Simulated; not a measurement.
**K3Sb: what symmetry allows forces and stress to be**

```yaml
crystal:
  lattice:
    - [0.00000, 4.24650, 4.24650]
    - [4.24650, 0.00000, 4.24650]
    - [4.24650, 4.24650, 0.00000]
  atoms:
    - { symbol: K, position: [0.50000, 0.50000, 0.50000] }
    - { symbol: K, position: [0.75000, 0.75000, 0.75000] }
    - { symbol: K, position: [0.25000, 0.25000, 0.25000] }
    - { symbol: Sb, position: [0.01060, 0.98940, 0.01060] }
```

All numbers below come from DFT PBE, scalar-relativistic, plane waves, PAW.

Cutoff 420 eV; k points 6×6×6 on the computed 4-atom cell (Γ-centred); Gaussian smearing, width 0.02 eV; no spin polarisation.

This distorted cell has space group I4mm, with 8 operations.

Q: Without a calculation: in which directions can each atom feel a force?

A: A force must be left unchanged by every operation that keeps its atom in place, so it lies in the space that those operations leave fixed. Atoms that the group maps onto each other feel forces of one size.
```csv
atom,site symmetry,operations at the site,equivalent to atom,allowed force (Cartesian)
K1,4mm,8,1,"along (0.00, 1.00, 0.00)"
K2,2mm.,4,2,"along (0.00, 1.00, 0.00)"
K3,2mm.,4,2,"along (0.00, 1.00, 0.00)"
Sb4,4mm,8,4,"along (0.00, 1.00, 0.00)"
```

That leaves 3 independent force components of 12, tied by 1 condition that the forces sum to zero, so 2 remain. A relaxation in this cell that keeps the symmetry moves the atoms in these directions alone.

Q: And the stress tensor?

A: It must be invariant under the point group, which leaves 2 independent components: yz, xz, xy vanish; xx = zz.

Q: Do the computed values obey this?

A: Yes. Forces (eV/Å):
```
K1   0.000 -0.013  0.000
K2   0.000  0.067  0.000
K3   0.000  0.067  0.000
Sb4  0.000 -0.120  0.000
```

Stress (GPa, compression positive, xx yy zz yz xz xy): 0.33 0.32 0.33 0.00 0.00 0.00. The program imposes the same operations on density, forces and stress, so this confirms the analysis and is no independent test of the calculation.

The PBE single point behind this (4 atoms in its input) took 14 s of wall time on one thread (processor not recorded). The program was a development build.
